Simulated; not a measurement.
The system is CuPd (Skaergaardite).

```
Pd Cu
1.0
     2.98800    0.00000    0.00000
     0.00000    2.98800    0.00000
     0.00000    0.00000    2.98800
Pd Cu
1 1
Cartesian
  1.4940 1.4940 1.4940
  0.0000 0.0000 0.0000
```

* Program: an electronic-structure code
* Task: single point
* Functional: PBE
* Potentials or basis: built-in PAW
* Cutoff: 420 eV (not typed: the program's choice for these potentials)
* k mesh: 9 × 9 × 9
* Occupations: fermi-dirac, width 0.05 eV
* Spin: no spin polarisation

On this cell: pressure 4.4 GPa; largest force zero by symmetry; band gap on the k mesh none (metal or under the smearing width).

The same run follows on a disturbed copy (atoms moved at random, drawn with an rms of 0.05 Å):

```xyz
2
Lattice="2.9880 0.0000 0.0000 0.0000 2.9880 0.0000 0.0000 0.0000 2.9880" Properties=species:S:1:pos:R:3 pbc="T T T"
Pd    1.4926    1.4621    1.5148
Cu   -0.0417   -0.0369   -0.0162
```

Question: What does the disturbed cell give?

Answer: The energy (extrapolated to zero smearing) moves by +5.2 meV/atom; pressure 4.7 GPa; largest force 0.380 eV/Å; band gap on the k mesh none (metal or under the smearing width).

Forces on the atoms (eV/Å):
```
Pd  -0.279 -0.035 -0.256
Cu   0.279  0.035  0.256
```

Stress tensor (GPa, compression positive):
```
4.60 0.03 0.22
0.03 4.75 0.03
0.22 0.03 4.63
```

Time and hardware: of two timed runs behind this (PBE single point; inputs of 2 atoms), the shorter needed 0.74 s of wall time and the longer 6.3 s, on 2 threads of Arm Neoverse V2. Launch command: `dft run input.yaml --threads 2 --pin off --max-ram 5120MiB --backend cpu --events-out ev --progress --plain --runs-dir out`. The hosts were shared, so the times are rough. The program was a development build.
